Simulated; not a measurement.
Ge: the effect of functional

The system is Ge.

```
CELL_PARAMETERS angstrom
1.47807 -2.57728 0.00000
1.47807 2.57728 0.00000
0.00000 0.00000 4.69587
ATOMIC_POSITIONS crystal
Ge 0.33345 0.66655 0.25000
Ge 0.66655 0.33345 0.75000
```

This isn't the form of Ge at room conditions, which is diamond.

The cell isn't the ideal one: volume scaled by 0.98.

Alike in all runs:

| Property | Result |
| --- | --- |
| Program | unnamed code |
| Task | single point |
| Potentials or basis | all-electron LAPW, scalar-relativistic |
| Cutoff | 203 eV (chosen from the basis error) |
| Basis error allowed | 0.001 eV/atom |
| k mesh | 10 × 10 × 6 |
| Occupations | fermi-dirac, width 0.05 eV |
| Spin | no spin polarisation |

Problem. One run gave: pressure 0.4 GPa. Which functional did it use?
A. r2SCAN
B. LDA
C. PBEsol

Solution. B.

```tsv
functional	pressure (GPa)
LDA	0.4
PBEsol	2.2
r2SCAN	3.8
```

Wall times with 2 atoms in the input: PBEsol single point, 17 s; r2SCAN single point, 19 s; LDA single point, 20 s. They ran on one thread of AMD EPYC 7R43 (Zen 3). This isn't a like-for-like benchmark. The hosts were shared with other jobs. The program was a development build.
